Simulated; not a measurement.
Runs of the program on SnSb (Stistaite). It takes space group R-3m (No. 166, trigonal). The conventional cell has a = 4.307 Å, b = 4.307 Å, c = 10.721 Å, α = 90.00°, β = 90.00°, γ = 120.00°. Around Sb (site symmetry -3m) lie 6 Sn at 3.06 Å. Sn (site symmetry -3m) has 6 Sb at 3.06 Å as nearest neighbours.

| task | level | potentials or basis | spin | cell | k mesh | cutoff (eV) | smearing | gap on the mesh (eV) | pressure (GPa) | relaxed volume (Å³/atom) |
| --- | --- | --- | --- | --- | --- | --- | --- | --- | --- | --- |
| band structure | LDA | all-electron LAPW, scalar-relativistic | off | volume scaled by 0.92 | 8 × 8 × 8 | 218 | fermi-dirac 0.1 eV | - | (a) | - |
| phonons | LDA | all-electron LAPW, scalar-relativistic | off | as given | 6 × 6 × 6 | 220 | fermi-dirac 0.05 eV | none | - | - |
| band structure | revPBE | all-electron LAPW, scalar-relativistic | off | as given | 8 × 8 × 8 | 203 | fermi-dirac 0.05 eV | - | 2.8 | - |
| single point | RPBE | all-electron LAPW, scalar-relativistic | off | as given | 8 × 8 × 8 | 203 | gaussian 0.05 eV | none | 3.2 | - |
| relaxation of cell and atoms | revPBE+D3(BJ) | all-electron LAPW, scalar-relativistic | off | relaxed | 8 × 8 × 8 | - | fermi-dirac 0.05 eV | - | 0.0 | (b) |
| band structure | LDA | all-electron LAPW, relativistic spinors | SOC, no magnetisation | as given | 6 × 6 × 6 | 203 | fermi-dirac 0.05 eV | - | -2.3 | - |
| elastic constants | LDA | all-electron LAPW, scalar-relativistic | off | as given | 6 × 6 × 6 | 220 | fermi-dirac 0.05 eV | none | -2.5 | - |
| relaxation of cell and atoms | LDA | all-electron LAPW, scalar-relativistic | off | relaxed | 8 × 8 × 8 | - | fermi-dirac 0.05 eV | - | 0.0 | 27.53 |

Alike in all rows: basis error allowed 0.001 eV/atom.

Estimate the missing entries.

(a) 2.9; (b) 27.81.

Caveats: the k mesh is thin for a metal, which can move the energy by tens of meV per atom (some runs); spin-orbit coupling is left out, which moves the levels of the heavy elements (some runs); a metal's response needs a denser mesh (some runs); elastic constants of metals need much finer meshes, so these are rough (some runs).

A k mesh can miss the band edges, and rows without SOC leave out spin-orbit coupling on Sb, Sn.

A gap of «none» marks a metal or a gap under the smearing width.

Runs at the PBE level aren't shown here.

Run times: 8 timed runs behind this took 13 to 99 s of wall time each (median 45 s), on one thread of various Arm Neoverse and Intel Xeon processors. Among them: RPBE single point, 13 s; revPBE band structure, 19 s; LDA cell relaxation, 38 s; revPBE+D3(BJ) cell relaxation, 52 s; LDA band structure with spin-orbit coupling, 89 s; LDA elastic-constant run, 99 s. Launch command: `dft run input.yaml --threads 1 --pin off --max-ram 3072MiB --backend cpu --events-out ev --progress --plain --runs-dir out`. This isn't a like-for-like benchmark. The hosts were shared, and the program was a development build.
